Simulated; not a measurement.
TiSi:

```
Ti Si
1.0
     3.79895    0.00000    0.00000
     0.00000    1.80670    2.13948
     0.00000   -1.80670    2.13948
Ti Si
1 1
Direct
  0.00000 0.04484 0.04484
  0.50000 0.55666 0.55666
```

The cell comes from a database or a generator and needn't be the stable form of this composition.

```yaml
Program: an electronic-structure code
Task: relaxation of cell and atoms
Functional: PBE
Dispersion: D3(BJ)-ATM
Potentials_or_basis: built-in PAW
Cutoff: "420 eV (not typed: the program's choice for these potentials)"
k_mesh: 7 × 10 × 10
Occupations: fermi-dirac, width 0.05 eV
Spin: no spin polarisation
```

At the start: volume 14.68 Å³/atom.

Where does the relaxation end?

It ends after 7 steps and the volume is 14.01 Å³/atom (-4.6 %); space group Cmmm (No. 65, to 0.05 Å).

The path:
```csv
step,energy change (eV),largest force (eV/Å),volume (Å³)
1,0.0000,0.0436,29.37
2,-0.0247,0.0415,27.87
3,-0.0269,0.0300,28.05
4,-0.0275,0.0124,28.05
5,-0.0277,0.0038,28.02
6,-0.0277,0.0003,28.03
7,-0.0275,0.0003,28.03
```

Final structure:
```
Ti Si
1.0
     3.79960    0.00000    0.00000
     0.00000    1.79245    2.05782
     0.00000   -1.79245    2.05782
Ti Si
1 1
Direct
  0.00000 0.05073 0.05073
  0.50000 0.55077 0.55077
```

Caveat: the plane-wave basis is chosen anew once the cell has moved, so the energies of steps on either side of that aren't comparable; pairwise dispersion overbinds metals, which lowers pressure and volume.

Time and hardware: the run behind this (2 atoms in its input) took 22 s of wall time on 2 threads of Arm Neoverse V1, with a peak memory of 0.37 GiB. Launch command: `dft run input.yaml --threads 2 --pin off --max-ram 5632MiB --backend cpu --events-out ev --progress --plain --runs-dir out`. The host was shared, so the time is rough. The program was a development build.
